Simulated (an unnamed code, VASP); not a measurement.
## InAs: VASP beside the unnamed code

The input POSCAR:

```
InAs
1.0
    4.2824632602      0.0000000000      0.0000000000
   -2.1412316301      3.7087219741      0.0000000000
    0.0000000000      0.0000000000      7.0412084043
In As
2 2
Direct
    0.3333333333      0.6666666667      0.0005881400
    0.6666666667      0.3333333333      0.5005881400
    0.3333333333      0.6666666667      0.3749118600
    0.6666666667      0.3333333333      0.8749118600
```

Contents of INCAR.step1:

```
ALGO = Normal ; EDIFF = 1E-4
ENCUT = 520 ; GGA = PE
ISMEAR = -1 ; LASPH = True
LCHARG = False ; LREAL = False
LWAVE = True ; NBANDS = 26
NELM = 80 ; PREC = Accurate
SIGMA = 0.05
```

The input INCAR.step2:

```
ALGO = Normal ; EDIFF = 1E-7
ENCUT = 520 ; ISIF = 2
ISMEAR = -1 ; ISTART = 1
IVDW = 12 ; LASPH = True
LCHARG = False ; LMIXTAU = True
LREAL = False ; LWAVE = False
METAGGA = R2SCAN ; NBANDS = 26
NELM = 80 ; PREC = Accurate
SIGMA = 0.05 ; VDW_A1 = 0.49484001
VDW_A2 = 5.73083694 ; VDW_S6 = 1.0
VDW_S8 = 0.78981345
```

The input KPOINTS:

```
k-points
0
Gamma
  7 7 4
```

Contents of input.yaml:

```yaml
crystal:
  lattice:
    - [4.2824632602, 0.0, 0.0]
    - [-2.1412316301, 3.7087219741, 0.0]
    - [0.0, 0.0, 7.0412084043]
  atoms:
    - { symbol: In, position: [0.3333333333, 0.6666666667, 0.00058814] }
    - { symbol: In, position: [0.6666666667, 0.3333333333, 0.50058814] }
    - { symbol: As, position: [0.3333333333, 0.6666666667, 0.37491186] }
    - { symbol: As, position: [0.6666666667, 0.3333333333, 0.87491186] }
hamiltonian:
  xc: r2scan
  pseudopotentials: { kind: paw }
  dispersion: d3bj
kpoints:
  mp_grid: { grid: [7, 7, 4] }
scf:
  occupations: { method: fermi_dirac, width: 0.05 }
output:
  forces: true
  stress: true
  eigenvalues: true
  write_density: true
  write_potential: true
  elf: true
  volumetric_format: npy
```

Measurements of this composition are mostly on another form, of space group No. 216.

Alike in both runs: task single point; functional r2SCAN; dispersion D3(BJ); k mesh 7 × 7 × 4; occupations fermi-dirac, width 0.05 eV; no spin polarisation.

|  | VASP | unnamed code |
| --- | --- | --- |
| version | VASP 6.6.1 | unnamed code |
| potentials or method | VASP PAW PBE potentials, release 64 (In_d, As) | unnamed-code PAW |
| plane-wave cutoff (eV) | 520 | 500 |
| valence electrons in the cell | 36 | 56 |

VASP gave:

* gap on the k mesh at the Fermi level (eV): 0.24
* least direct gap on the mesh (eV): 0.24
* pressure (GPa): 0.3
* largest component of the traceless stress (GPa): 0.05
* rms of the force components (eV/Å): 0.004
* dispersion energy (meV/atom): -151.8

Task: What did the unnamed code give for the same quantities?

Result: gap on the k mesh at the Fermi level (eV): 0.24; least direct gap on the mesh (eV): 0.24; pressure (GPa): 0.3; largest component of the traceless stress (GPa): 0.05; rms of the force components (eV/Å): 0.004; dispersion energy (meV/atom): -151.9.

Atom by atom the forces differ by 0.000 eV/Å (rms over components). The two sets of potentials don't hold the same shells in valence.

Caveats: spin-orbit coupling is left out, which moves the levels of the heavy elements; the PAW data sets were made with another functional, which shifts forces and pressure a little (VASP); odd divisions of the mesh miss points on the zone boundary, where band edges often lie, so the gap on the mesh can be too wide (unnamed code); the PAW data sets come from PBE, with cores solved anew for the run's functional, which leaves a small shift of forces and pressure (unnamed code); the dispersion damping was fitted for another functional or another form of the correction (unnamed code). r2SCAN opens gaps a little over a GGA but as a rule still falls short of measured ones.

Cost of the runs:

|  | VASP | unnamed code |
| --- | --- | --- |
| wall time | not given | 14 s |
| run on | 1 core | 2 threads |
| processor | Intel Xeon Platinum 8488C (Sapphire Rapids) | Arm Neoverse V1 |
| launch command | `mpirun -np 1 vasp_std > vasp.out` | `dft run input.yaml --threads 2 --pin off --max-ram 5120MiB --backend cpu --events-out ev --progress --plain --runs-dir out` |

Each time is that of a single run on a host shared with other jobs, which can slow it. A time includes anything else that the run computed. The unnamed code was a development build.
